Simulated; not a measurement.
All-electron card of CaGe

```yaml
crystal:
  lattice:
    - [2.27940, -5.38724, 0.00000]
    - [2.27940, 5.38724, 0.00000]
    - [0.00000, 0.00000, 4.02399]
  atoms:
    - { symbol: Ca, position: [0.63613, 0.36387, 0.25000] }
    - { symbol: Ca, position: [0.36387, 0.63613, 0.75000] }
    - { symbol: Ge, position: [0.92457, 0.07543, 0.25000] }
    - { symbol: Ge, position: [0.07543, 0.92457, 0.75000] }
```

Atoms are numbered in the order listed.

The cell is the one relaxed in the Materials Project (mp-2360), not relaxed further here; entries there can be hypothetical.

Methods: DFT, r2SCAN, all-electron LAPW, scalar-relativistic; DFT, r2SCAN, PAW with the program's default frozen-core files, scalar-relativistic.

For LAPW: a Γ-centred 9×9×9 k mesh, Fermi–Dirac smearing of 0.05 eV, basis error target 1 meV/atom, no spin polarisation. PAW takes a cutoff of 500 eV at this cell (files made with PBE, cores remade for this functional). The runs share mesh, smearing and spin set-up. Values come from LAPW unless marked.

| Quantity | Value |
| --- | --- |
| Pressure at this cell | -1.7 kbar |
| Band gap | none: bands cross the Fermi level, a metal |
| Stress xx, yy, zz (compression positive) | -0.14, -0.07, -0.29 GPa |
| Largest force | 0.0004 Ry/bohr on Ge3 |
| Density of states at the Fermi level (0.2 eV bin) | 1.17 states/eV per cell |
| Löwdin charges (with 0.65 e of the cell spilling out of the atomic basis, so their sizes and signs hang on that basis) | Ca1 1.57, Ge3 -1.24 e |
| Bader charges (from the PAW run) | Ca1 +1.34, Ge3 -1.34 e |
| Volume per atom | 166.7 bohr³ |

Of two timed runs behind this (inputs of 4 atoms), the shorter took 2 min of wall time and the longer 4 min, on one thread (processor not recorded). Launch command: `dft run input.yaml --threads 1 --pin off --max-ram 4096MiB --backend cpu --events-out ev --progress --plain --runs-dir out`. The program was a development build.
